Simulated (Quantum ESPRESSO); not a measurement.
A calculation with Quantum ESPRESSO 7.5 of TiMo (native input, structure typed inline):

Contents of pw.in:

```
&CONTROL
  calculation = 'scf'
  prefix = 'pwscf'
  outdir = './tmp'
  pseudo_dir = './pseudo'
  tprnfor = .true.
  tstress = .true.
  disk_io = 'low'
/
&SYSTEM
  ibrav = 0
  celldm(1) = 8
  nat = 2
  ntyp = 2
  ecutwfc = 45
  ecutrho = 360
  nbnd = 20
  occupations = 'smearing'
  smearing = 'fd'
  degauss = 0.00367493
/
&ELECTRONS
  conv_thr = 4d-10
  electron_maxstep = 120
  mixing_beta = 0.5
/
ATOMIC_SPECIES
Mo    95.9500 mo_pbesol_v1.uspp.F.UPF
Ti    47.8670 ti_pbesol_v1.4.uspp.F.UPF
CELL_PARAMETERS alat
  0.3764268299840  -0.5575690893728   0.0000000000000
  0.3764268299840   0.5575690893728   0.0000000000000
  0.0000000000000   0.0000000000000   1.0040874341854
ATOMIC_POSITIONS crystal
Mo     0.0000000000    0.0000000000    0.0000000000
Ti     0.5000000000    0.5000000000    0.5000000000
K_POINTS automatic
10 10 6 0 0 0
```

The input pp_density.in:

```
&INPUTPP
  prefix = 'pwscf'
  outdir = './tmp'
  filplot = 'density.dat'
  plot_num = 0
/
&PLOT
  nfile = 1
  filepp(1) = 'density.dat'
  iflag = 3
  output_format = 6
  fileout = 'density.cube'
/
```

pp_potential.in

```
&INPUTPP
  prefix = 'pwscf'
  outdir = './tmp'
  filplot = 'potential.dat'
  plot_num = 11
/
&PLOT
  nfile = 1
  filepp(1) = 'potential.dat'
  iflag = 3
  output_format = 6
  fileout = 'potential.cube'
/
```

Potentials or basis: GBRV 1.5 PBEsol.

Command:

```bash
$ OMP_NUM_THREADS=1 mpirun -n 2 pw.x -nk 2 -in pw.in > pw.out
$ OMP_NUM_THREADS=1 mpirun -n 1 pp.x -in pp_density.in > pp_density.out
$ OMP_NUM_THREADS=1 mpirun -n 1 pp.x -in pp_potential.in > pp_potential.out
```

The cell comes from a database or a generator and needn't be the stable form of this composition.

Write the same calculation in another form: ASE script, structure from a P1 CIF.

As run:

File run.py:

```python
import numpy as np
from ase.calculators.espresso import Espresso, EspressoProfile
from ase.io import read

atoms = read('TiMo.cif')

input_data = {
    'control': {'calculation': 'scf', 'prefix': 'pwscf', 'outdir': './tmp', 'tprnfor': True, 'tstress': True, 'disk_io': 'nowf'},
    'system': {'ecutwfc': 45.0, 'ecutrho': 360.0, 'nbnd': 20, 'occupations': 'smearing', 'smearing': 'fd', 'degauss': 0.00367493},
    'electrons': {'conv_thr': 4e-10, 'electron_maxstep': 120, 'mixing_beta': 0.5},
}
pseudopotentials = {'Mo': 'mo_pbesol_v1.uspp.F.UPF', 'Ti': 'ti_pbesol_v1.4.uspp.F.UPF'}
profile = EspressoProfile(command='mpirun -n 2 pw.x -nk 2', pseudo_dir='pseudo')
dft = Espresso(profile=profile, input_data=input_data, pseudopotentials=pseudopotentials, kpts=(10, 10, 6), koffset=(0, 0, 0))
atoms.calc = dft

print(f'energy {atoms.get_potential_energy():.8f} eV')
print('forces (eV/A)')
print(np.round(atoms.get_forces(), 6))
print('stress (eV/A^3, Voigt)')
print(np.round(atoms.get_stress(), 8))
print(f'Fermi level {dft.get_fermi_level():.4f} eV')
```

File TiMo.cif:

```cif
data_TiMo
_cell_length_a 2.84799363
_cell_length_b 2.84799363
_cell_length_c 4.25072150
_cell_angle_alpha 90.00000000
_cell_angle_beta 90.00000000
_cell_angle_gamma 111.95174274
_space_group_name_H-M_alt 'P1'
_space_group_name_Hall 'P 1'
_space_group_IT_number 1
loop_
_space_group_symop_operation_xyz
'x,y,z'
loop_
_atom_site_label
_atom_site_type_symbol
_atom_site_symmetry_multiplicity
_atom_site_Wyckoff_symbol
_atom_site_fract_x
_atom_site_fract_y
_atom_site_fract_z
_atom_site_occupancy
Mo1 Mo 1 a 0.0000000000 0.0000000000 0.0000000000 1
Ti1 Ti 1 a 0.5000000000 0.5000000000 0.5000000000 1
```

Potentials or basis: GBRV 1.5 PBEsol.

Run with:

```console
$ OMP_NUM_THREADS=1 python run.py
```

Both were run:

|  | native input, structure typed inline | ASE script, structure from a P1 CIF |
| --- | --- | --- |
| Pressure | -7.0 GPa | -7.0 GPa |
| Band gap on the k mesh | none (metal or under the smearing width) | none (metal or under the smearing width) |

Keys that steer only the numerical path or the files written may differ.

Time and hardware: of two timed runs behind this (PBEsol single point; inputs of 2 atoms), the shorter took 34 s of wall time and the longer 51 s, on 2 MPI ranks of Arm Neoverse V2. The hosts were shared with other jobs.
